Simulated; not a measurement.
CdS: equation of state with r2SCAN

Crystal: CdS.

```
Cd S
1.0
     4.26117    0.00000    0.00000
    -2.13058    3.69028    0.00000
     0.00000    0.00000    5.80417
Cd S
1 1
Cartesian
  0.0000 0.0000 2.5695
  2.1306 1.2301 2.5208
```

Measurements of this composition are mostly on another form, of space group No. 186.

```
Program             : unnamed code
Task                : equation of state
Functional          : r2SCAN
Potentials or basis : all-electron LAPW, scalar-relativistic
Basis error allowed : 0.001 eV/atom
k mesh              : 7 × 7 × 5
Occupations         : fermi-dirac, width 0.05 eV
Spin                : no spin polarisation
```

```
Equilibrium volume                        : 44.35 Å³/atom
Bulk modulus at fixed shape and positions : 31 GPa
Pressure derivative of the bulk modulus   : 4.5
```

Energy against volume, from the lowest point:
```tsv
volume (Å³/atom)	energy (meV/atom)
42.897	4.60
43.810	0.34
44.722	0.00
45.635	3.16
46.548	9.45
47.460	18.54
48.373	30.12
```

All runs of the series together: 6 min on 1 thread of Arm Neoverse N1 (shared host).

Caveat: the cell was scaled at fixed shape and fractional positions, which overstates the stiffness of a crystal with free parameters, most of all of layers and chains.
